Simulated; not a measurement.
TlBr: elastic constants from stress and strain

```xyz
2
Lattice="3.9700 0.0000 0.0000 0.0000 3.9700 0.0000 0.0000 0.0000 3.9700" Properties=species:S:1:pos:R:3 pbc="T T T"
Tl    0.0000    0.0000    0.0000
Br    1.9850    1.9850    1.9850
```

Atoms are numbered in the order listed.

The cell is COD entry 9008793, as deposited and not checked against the literature; nothing was relaxed. It is an old determination, and later ones may differ.

Spin–orbit coupling is left out, though it moves levels of the heavy atoms by tenths of an eV or more.

Theory: DFT, PBE, all-electron LAPW, scalar-relativistic.

Numerical set-up: a Γ-centred 8×8×8 k mesh, Fermi–Dirac smearing of 0.03 eV, basis error target 1 meV/atom, no spin polarisation.

The unstrained cell is at 1.43 GPa. Large strains and very small stresses are left out. Each strain is applied once, with fractional coordinates held (clamped ions), and σ below is the change of stress, positive in tension. One finite strain gives stress–strain coefficients at this pressure with an error of the order of the strain times third-order constants, a few per cent for each per cent of strain.

(1) With z strained by -1 % at fixed volume, the run gives σzz − σxx = -0.38 GPa and εzz − εxx = -0.0150. Which stiffness follows?

(2) Estimate the stiffness probed by this change, and the stress that it gives: z strained by +2 % at fixed volume.

Results:

(1) C11 − C12 = (σzz − σxx)/(εzz − εxx) = 25 GPa.

(2) σzz − σxx = 0.73 GPa and εzz − εxx = 0.0299, so C11 − C12 = (σzz − σxx)/(εzz − εxx) = 24 GPa.

Timing: 3 timed runs behind this (inputs of 2 atoms) took 15 to 21 s of wall time each, on one thread (processor not recorded). The program was a development build.
